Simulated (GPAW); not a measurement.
AlPt:

```xyz
2
Lattice="3.0915 0.0000 0.0000 0.0000 3.0915 0.0000 0.0000 0.0000 3.0915" Properties=species:S:1:pos:R:3 pbc="T T T"
Pt    1.5458    1.5458    1.5458
Al    0.0000    0.0000    0.0000
```

Measurements of this composition are mostly on another form, of space group No. 198.

```yaml
Program: GPAW 26.7.0
Task: relaxation of cell and atoms
Functional: PBEsol
Dispersion: D3(BJ)
Potentials_or_basis: PAW data sets generated in the run's folder for this functional
Cutoff: 600 eV
Basis: pw
k_mesh: 9 × 9 × 9
Occupations: fermi-dirac, width 0.05 eV
Spin: no spin polarisation
```

At the start: pressure -11.1 GPa; volume 14.77 Å³/atom.

Question: Where does the relaxation end?

Answer: Over 4 steps the energy falls by 30.4 meV/atom and the volume is 13.94 Å³/atom (-5.6 %); space group Pm-3m (No. 221, to 0.05 Å).

The path:
| step | energy change (eV) | largest force (eV/Å) | pressure (GPa) | volume (Å³) |
| --- | --- | --- | --- | --- |
| 1 | 0.0000 | 0.0000 | -11.07 | 29.55 |
| 2 | -0.0368 | 0.0000 | -7.27 | 28.91 |
| 3 | -0.0607 | 0.0000 | 0.67 | 27.79 |
| 4 | -0.0609 | 0.0000 | -0.03 | 27.88 |

Final structure:
```xyz
2
Lattice="3.0324 0.0000 0.0000 0.0000 3.0324 0.0000 0.0000 0.0000 3.0324" Properties=species:S:1:pos:R:3 pbc="T T T"
Pt    1.5162    1.5162    1.5162
Al    0.0000    0.0000    0.0000
```

Caveat: the real-space grid changes only in steps as the cell moves; pairwise dispersion overbinds metals, which lowers pressure and volume.

Cost: the PBEsol+D3(BJ) cell relaxation behind this (2 atoms in its input) needed 29 s of wall time on one thread of Intel Xeon 6975P-C (Granite Rapids). The host was shared with other jobs, which can slow a run.
